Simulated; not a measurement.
## Cd3Ir: what symmetry allows forces and stress to be

```
CELL_PARAMETERS angstrom
4.34004 -0.08433 -0.08433
-0.08433 4.34004 0.08433
-0.08433 0.08433 4.34004
ATOMIC_POSITIONS crystal
Cd 0.00075 0.47966 0.51807
Cd 0.48193 0.99925 0.47966
Cd 0.52034 0.51807 0.99925
Ir 0.99699 0.00301 0.00301
```

The calculation used DFT PBE, scalar-relativistic, plane waves, PAW.

Cutoff 420 eV; k points 9×9×9 on the computed 4-atom cell (Γ-centred); Gaussian smearing, width 0.10 eV; no spin polarisation.

This distorted cell has space group R3, with 3 operations.

Q: Without a calculation: in which directions can each atom feel a force?

A: A force must be left unchanged by every operation that keeps its atom in place, so it lies in the space that those operations leave fixed. Atoms that the group maps onto each other feel forces of one size.
```csv
atom,site symmetry,operations at the site,equivalent to atom,allowed force (Cartesian)
Cd1,1,1,1,any direction
Cd2,1,1,1,any direction
Cd3,1,1,1,any direction
Ir4,3.,3,4,"along (-0.58, 0.58, 0.58)"
```

That leaves 4 independent force components of 12, tied by 1 condition that the forces sum to zero, so 3 remain. A relaxation in this cell that keeps the symmetry moves the atoms in these directions alone.

Q: And the stress tensor?

A: It must be invariant under the point group, which leaves 2 independent components: xx = yy, xx = zz, yy = zz, xz = xy. Further linear relations between components hold in this frame.

Q: Do the computed values obey this?

A: Yes. Forces (eV/Å):
```
Cd1  0.012  0.175 -0.158
Cd2  0.158 -0.012  0.175
Cd3 -0.175 -0.158 -0.012
Ir4  0.006 -0.006 -0.006
```

Stress (GPa, compression positive, xx yy zz yz xz xy): -6.85 -6.85 -6.85 -0.96 0.96 0.96. The program imposes the same operations on density, forces and stress, so this confirms the analysis and is no independent test of the calculation.

Spin–orbit coupling is left out, which can shift energies with elements as heavy as these.

Timing: the PBE single point behind this (4 atoms in its input) took 75 s of wall time on one thread (processor not recorded). Command: `dft run input.yaml --threads 1 --pin off --max-ram 1331MiB --backend cpu --events-out ev --progress --plain --runs-dir out`. The program was a development build.
